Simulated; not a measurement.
## ZnCu₂SiS₄: field gradients at two levels of theory

Cell: a computed structure from the Materials Project (it need not be an observed phase), taken as it stands.

```cif
data_structure
_symmetry_space_group_name_H-M 'P 1'
_symmetry_Int_Tables_number 1
_cell_length_a 6.0999
_cell_length_b 6.3568
_cell_length_c 9.5583
_cell_angle_alpha 90.000
_cell_angle_beta 129.666
_cell_angle_gamma 90.000
_cell_volume 285.30
loop_
_atom_site_label
_atom_site_type_symbol
_atom_site_fract_x
_atom_site_fract_y
_atom_site_fract_z
_atom_site_occupancy
Zn1 Zn 0.68808 0.32644 0.27059 1
Zn2 Zn 0.68808 0.67356 0.77059 1
Si3 Si 0.43703 0.82600 0.02402 1
Si4 Si 0.43703 0.17400 0.52402 1
Cu5 Cu 0.19897 0.32585 0.77678 1
Cu6 Cu 0.19897 0.67415 0.27678 1
Cu7 Cu 0.94363 0.15302 0.02735 1
Cu8 Cu 0.94363 0.84698 0.52735 1
S9 S 0.08366 0.33127 0.28386 1
S10 S 0.08366 0.66873 0.78386 1
S11 S 0.55967 0.32607 0.76517 1
S12 S 0.55967 0.67393 0.26517 1
S13 S 0.79184 0.82405 0.02761 1
S14 S 0.79184 0.17595 0.52761 1
S15 S 0.31082 0.14150 0.02021 1
S16 S 0.31082 0.85850 0.52021 1
```

Sites (sets of like atoms) are named by element and the number of their first atom in this list.

First run. Computed with an electronic-structure code: DFT, PBE, plane waves and PAW, scalar-relativistic, 420 eV cutoff, Γ-centred 6×5×4 k-points, Fermi–Dirac smearing 0.02 eV.

```tsv
site	atom	V_zz (10²¹ V/m²)	η
Zn	1	-1.24	0.83
Si	3	0.17	0.82
Cu5	5	1.62	0.92
Cu7	7	1.53	0.50
S9	9	8.57	0.42
S11	11	8.51	0.45
S13	13	10.22	0.32
S15	15	8.90	0.35
```

Second run. The same atoms and settings, except that the gradients are read without the response of the frozen cores to their surroundings (frozen_core: stored), which the first run includes.

(1) Given the first result, estimate the second.

Answers

(1) 

```csv
site,atom,V_zz,η,change of V_zz
Zn,1,-1.17,0.83,+0.07
Si,3,0.16,0.87,-0.01
Cu5,5,1.54,0.91,-0.08
Cu7,7,1.43,0.60,-0.10
S9,9,8.41,0.42,-0.16
S11,11,8.36,0.45,-0.15
S13,13,10.04,0.32,-0.18
S15,15,8.74,0.35,-0.16
```

The largest change of V_zz is on S13, from 10.22 to 10.04. In per cent, |V_zz| changes by -6 on Zn, -6 to -5 on Cu, -2 on S (all sites that start above 0.5).

Time and hardware: of two timed runs behind this (inputs of 16 atoms), the shorter took 2.8 min of wall time and the longer 3.1 min, on one thread of Arm Neoverse V2. Launch command: `dft run input.yaml --threads 1 --pin off --max-ram 3072MiB --backend cpu --events-out ev --progress --plain --runs-dir out`. The hosts were shared, and the program was a development build.
